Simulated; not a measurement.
# AlAs (F-43m): a series of runs

One crystal, AlAs, is run at these levels: PBE, revPBE; tasks: single point, relaxation of cell and atoms.

All numbers are computed with an electronic-structure code; they aren't measurements. Logs are shortened: lines on timing, memory, paths and dates and some standing lists are left out, and cuts for length are marked.

## (1) Starting point

The structure is cubic, space group F-43m (No. 216). Conventional cell: a = 5.661 Å, b = 5.661 Å, c = 5.661 Å, α = 90.00°, β = 90.00°, γ = 90.00°. As (site symmetry -43m) is surrounded by 4 Al at 2.45 Å. Al (site symmetry -43m) has 4 As at 2.45 Å as nearest neighbours.

## (2) Single point, PBE

input.yaml

```yaml
crystal:
  lattice:
    - [0.0, 2.8304, 2.8304]
    - [2.8304, 0.0, 2.8304]
    - [2.8304, 2.8304, 0.0]
  atoms:
    - { symbol: As, position: [0.75, 0.75, 0.75] }
    - { symbol: Al, position: [0.0, 0.0, 0.0] }
kpoints:
  mp_grid: { grid: [8, 8, 8] }
scf:
  occupations: { method: gaussian, width: 0.027 }
hamiltonian:
  xc: pbe
  pseudopotentials: { kind: all_electron, lapw: { basis_error: 0.001 } }
output:
  forces: true
  stress: true
  eigenvalues: true
```

Potentials or basis: all-electron LAPW, scalar-relativistic.

Launch:

```bash
dft run input.yaml --threads 1 --pin off --max-ram 3072MiB --backend cpu --events-out ev --progress --plain --runs-dir out
```

The log of the run:

```text
Warning: RAYON_NUM_THREADS=1 ignored (pool sized by the plan → 1); use --threads N
LAPW: plane waves up to 8.220 Å⁻¹, error target 1.0e-3 eV per atom; small_component_spin mean_spin; Al in spheres of 1.140 Å, 11 of its electrons in bands, Dirac shells []; As in spheres of 1.311 Å, 23 of its electrons in bands, Dirac shells [] (how accurate: hamiltonian.pseudopotentials.lapw.basis_error, Limitations)
Engine: dft, aarch64-unknown-linux-gnu
Pseudopotentials: kind: all_electron
Pseudopotential: As, LAPW, valence charge 23, lapw/all_electron/scalar/gaussian/As, Koelling and Harmon's equation, gaussian nucleus
Pseudopotential: Al, LAPW, valence charge 11, lapw/all_electron/scalar/gaussian/Al, Koelling and Harmon's equation, gaussian nucleus
Functional definition: PBE
  parameter kappa = 0.804
  parameter beta = 0.06672455060314922
  exchange = pbe_x(kappa = kappa, mu = beta*pi^2/3)
  correlation = pbe_c(beta = beta)
Crystal: 2 atoms, lattice volume = 45.350 Å³
Basis set: ecut = 257.413135210679 eV, 411 PW (Γ), exchange–correlation at level 2
Bands: 21, of which v1, the nominal top of the filled ones, is band 17 counted from 1 (16 counted from 0)
Symmetry: 24 space group operations
Space group: F-43m (ITA 216), of the structure as read, at distance tolerance 3.6e-5 Å
k-points: 29 of 512 (time reversal used)
Non-local potential: As, projectors of the file, none
Non-local potential: Al, projectors of the file, none
Initial density: superposition of atomic densities (chi_scale 0.1, normalization cell, long waves kept (reshape's long-wave potential 0.00 eV rms))
Initial wavefunctions: plane waves of lowest kinetic energy (no species holds an atomic orbital)
Functional: x = pbe(κ = 0.804, μ = 0.2195149727645171), c = pbe(β = 0.06672455060314922)
iter 1 solved again at ethr=2.57e-3 eV; its pass at ethr=1.00e-1 eV (dr2=8.74e-1 eV) is discarded
SCF iter   1: F=—  HF=-68132.625125 eV  |F-HF|=—  |Δ(HF+E_count)|=         —  Δρ=3.60e-2  dr2=8.75e-1  ethr=2.57e-3  ⟨swp⟩=2.0  Hψ=4006  notcnv=0
preconditioner: auto → none  [insulator: Δε(μ)=1.929 eV  Ē_g=10.165 eV  σ=0.027 eV  W_gap=1.00  n_scr=14 (ndim 8)  ℏωp=15.6 eV  f_vac=0.009  D(μ)=0.00/eV (n_scr^D=0)  ε∞_Penn≈3.4]
iter 2 solved again at ethr=2.19e-4 eV; its pass at ethr=2.57e-3 eV (dr2=7.45e-2 eV) is discarded
SCF iter   2: F=—  HF=-68132.421001 eV  |F-HF|=—  |Δ(HF+E_count)|=   2.04e-1  Δρ=1.32e-2  dr2=7.46e-2  ethr=2.19e-4  ⟨swp⟩=2.0  Hψ=3154  notcnv=0
SCF iter   3: F=—  HF=-68132.414699 eV  |F-HF|=—  |Δ(HF+E_count)|=   6.30e-3  Δρ=4.40e-3  dr2=9.91e-3  ethr=2.19e-4  ⟨swp⟩=2.0  Hψ=1823  notcnv=0
SCF iter   4: F=—  HF=-68132.413858 eV  |F-HF|=—  |Δ(HF+E_count)|=         —  Δρ=6.95e-4  dr2=1.26e-4  ethr=2.91e-5  ⟨swp⟩=2.0  Hψ=1784  notcnv=0
the basis was enlarged: its passes take 276.0 KiB over the memory plan, 1 of 1 planned eigensolver slots
SCF iter   5: F=—  HF=-68132.413751 eV  |F-HF|=—  |Δ(HF+E_count)|=   1.07e-4  Δρ=1.88e-4  dr2=1.19e-5  ethr=3.69e-7  ⟨swp⟩=3.0  Hψ=1776  notcnv=0
SCF iter   6: F=—  HF=-68132.413769 eV  |F-HF|=—  |Δ(HF+E_count)|=   1.74e-5  Δρ=2.90e-5  dr2=2.21e-7  ethr=3.49e-8  ⟨swp⟩=3.0  Hψ=1815  notcnv=0
SCF iter   7: F=-68132.413769 eV  HF=-68132.413769 eV  |F-HF|=2.50e-8  |Δ(HF+E_count)|=   6.22e-7  Δρ=5.40e-6  dr2=1.08e-8  ethr=6.51e-10  ⟨swp⟩=3.0  Hψ=1823  notcnv=0
SCF 1 converged in 7 iterations: F = -68132.413769 eV  dr2 = 1.08e-8
SCF converged after 7 iterations
Free energy (F): -68132.413769 eV
Harris-Foulkes:  -68132.413769 eV  (|F-HF|=2.50e-8)
Internal energy: -68132.413769 eV  (E = F + TS)
E sigma→0 (E₀):  -68132.413769 eV
Fermi energy:    8.080471 eV
--- Per-component energies (eV) ---
  E_band       = -1854.477091
  E_kinetic    = 69520.656546
  E_xc         = -2789.727946
  E_electrostatic = -134863.342369  (all electrons and nuclei)
  E_smearing   = -0.000000  (= −TS)
  E_closure    = 0.000000  (closes the sum)
  E_atoms      = -68123.041837  (free atoms, spherical and without spin; not in F)
  Σ components = -68132.413769   (vs F -68132.413769, Δ=0.00e0)
  Basis errors (estimates in eV, not in F): energy 4.4e-4 per atom: plane waves 4.0e-4 (2.4e-4 summed), levels above the bands 0.0e0, relativity 2.0e-8, radial functions 4.2e-5, core shells 4.9e-11; eigenvalues (radial functions only) 1.2e-6; not estimated: angular momenta, meshes, grids; target (lapw.basis_error) 1.0e-3; muffin-tin radii Al 1.140 Å, As 1.311 Å
--- Forces (eV/Å), atoms counted from 1 ---
  atom   1  As     0.00000000    -0.00000000     0.00000000
  atom   2  Al    -0.00000000     0.00000000     0.00000000
  max |Σ_I F_I| component: 2.20e-17 eV/Å
--- Stress (GPa, compression-positive) ---
        2.568424       0.000000      -0.000000
        0.000000       2.568424       0.000000
       -0.000000       0.000000       2.568424
  P = ⅓ Tr σ = 2.5684 GPa (25.684 kbar)
--- Band table (eV; the first three rows and the last of 29) ---
  k-point 0: bands = ["-176.5957", "-119.9677", "-119.9677", "-119.9677", "-95.5109", "-56.9740", "-56.9740", "-56.9740", "-27.0221", "-27.0221", "-27.0221", "-27.0116", "-27.0116", "-4.5085", "7.3589", "7.3589", "7.3589", "9.4120", "11.6579", "11.6579", "11.6579"]
  k-point 1: bands = ["-176.5957", "-119.9677", "-119.9677", "-119.9677", "-95.5109", "-56.9741", "-56.9741", "-56.9741", "-27.0220", "-27.0219", "-27.0219", "-27.0116", "-27.0116", "-4.3557", "5.9343", "7.1983", "7.1983", "10.1573", "11.9399", "11.9399", "12.0629"]
  k-point 2: bands = ["-176.5957", "-119.9677", "-119.9677", "-119.9677", "-95.5109", "-56.9742", "-56.9741", "-56.9741", "-27.0220", "-27.0216", "-27.0216", "-27.0115", "-27.0115", "-3.9320", "3.9778", "6.8812", "6.8812", "9.9796", "12.2818", "12.2818", "13.8148"]
  k-point 28: bands = ["-176.5957", "-119.9677", "-119.9677", "-119.9677", "-95.5109", "-56.9742", "-56.9742", "-56.9741", "-27.0218", "-27.0213", "-27.0202", "-27.0118", "-27.0111", "-2.5117", "2.2784", "4.1878", "4.5419", "11.6915", "13.0086", "13.0735", "13.4282"]
```

Wall time 10 s (1 thread of Arm Neoverse V1, shared host); peak memory 0.26 GiB.

Results:

```
Free energy            : -68132.4138 eV
Pressure               : 2.6 GPa
Band gap on the k mesh : 1.44 eV, indirect (least direct gap 2.05 eV)
```

Levels at points of the mesh, in eV from the valence-band top:
| k point | band 15 | band 16 | band 17 | band 18 | band 19 | band 20 |
| --- | --- | --- | --- | --- | --- | --- |
| (0.00, 0.00, 0.00) | 0.00 | 0.00 | 0.00 | 2.05 | 4.30 | 4.30 |
| (0.00, 0.00, -0.50) | -5.56 | -0.82 | -0.82 | 2.15 | 4.69 | 4.69 |
| (0.00, -0.50, -0.50) | -5.42 | -2.17 | -2.17 | 1.44 | 2.30 | 10.34 |

## (3) Single point, PBE

input.yaml, as its differences from that of step 2:

```diff
@@ -11,3 +11,3 @@
 scf:
-  occupations: { method: gaussian, width: 0.027 }
+  occupations: { method: gaussian, width: 0.013 }
 hamiltonian:
```

Potentials or basis: all-electron LAPW, scalar-relativistic.

Launch:

```bash
dft run input.yaml --threads 1 --pin off --max-ram 3072MiB --backend cpu --events-out ev --progress --plain --runs-dir out
```

Wall time 10 s (1 thread of Arm Neoverse V1, shared host); peak memory 0.26 GiB.

It converged, with:

| Property | Result |
| --- | --- |
| Free energy | -68132.4138 eV |
| Pressure | 2.6 GPa |
| Band gap on the k mesh | 1.44 eV, indirect (least direct gap 2.05 eV) |

Levels at points of the mesh, in eV from the valence-band top:
```csv
k point,band 13,band 14,band 15,band 16,band 17,band 18,band 19,band 20,band 21
"(0.00, 0.00, 0.00)",-34.37,-11.87,0.00,0.00,0.00,2.05,4.30,4.30,4.30
"(0.00, 0.00, -0.50)",-34.37,-10.45,-5.56,-0.82,-0.82,2.15,4.69,4.69,7.76
"(0.00, -0.50, -0.50)",-34.37,-9.90,-5.42,-2.17,-2.17,1.44,2.30,10.34,10.34
```

A k mesh can miss the band edges.

## (4) Relaxation of cell and atoms, revPBE

input.yaml, as its differences from that of step 3:

```diff
@@ -11,5 +11,5 @@
 scf:
-  occupations: { method: gaussian, width: 0.013 }
+  occupations: { method: fermi_dirac, width: 0.05 }
 hamiltonian:
-  xc: pbe
+  xc: revpbe
   pseudopotentials: { kind: all_electron, lapw: { basis_error: 0.001 } }
@@ -18,2 +18,5 @@
   stress: true
-  eigenvalues: true
+relax:
+  f_tol: 0.02
+  max_steps: 60
+  cell: {}
```

Launch:

```bash
dft run input.yaml --threads 1 --pin off --max-ram 3072MiB --backend cpu --events-out ev --progress --plain --runs-dir out
```

Run time: 27 s. Hardware: 1 thread of Arm Neoverse V1, shared host; peak memory 0.28 GiB.

Results (log left out):

```
Free energy                            : -68138.7385 eV
Relaxed volume                         : 23.87 Å³/atom
Relaxed cell                           : a = 4.072 Å, b = 4.072 Å, c = 4.072 Å, α = 60.00°, β = 60.00°, γ = 60.00°
Space group after relaxing (to 0.05 Å) : F-43m (No. 216)
Energy gained by relaxing              : 13.6 meV/atom
Ionic steps                            : 4
Pressure after relaxing                : 0.0 GPa
Band gap on the k mesh                 : 1.59 eV
```

The path:
```
step  energy change (eV)  largest force (eV/Å)  volume (Å³)
   1              0.0000                0.0000        45.35
   2             -0.0266                0.0000        47.41
   3             -0.0272                0.0000        47.75
   4             -0.0272                0.0000        47.75
```

Final structure:
```
As Al
1.0
     0.00000    2.87947    2.87947
     2.87947    0.00000    2.87947
     2.87947    2.87947    0.00000
As Al
1 1
Direct
  0.75000 0.75000 0.75000
  0.00000 0.00000 0.00000
```

## (5) The runs side by side

```tsv
task	level	cell	cutoff (eV)	smearing	gap on the mesh (eV)	pressure (GPa)
single point	PBE	as given	257	gaussian 0.027 eV	1.44	2.6
single point	PBE	as given	257	gaussian 0.013 eV	1.44	2.6
relaxation of cell and atoms	revPBE	relaxed	-	fermi-dirac 0.05 eV	1.59	0.0
```

Alike in all rows: potentials or basis all-electron LAPW, scalar-relativistic; no spin polarisation; k mesh 8 × 8 × 8; basis error allowed 0.001 eV/atom.

Compare energies only between runs with the same functional and basis.
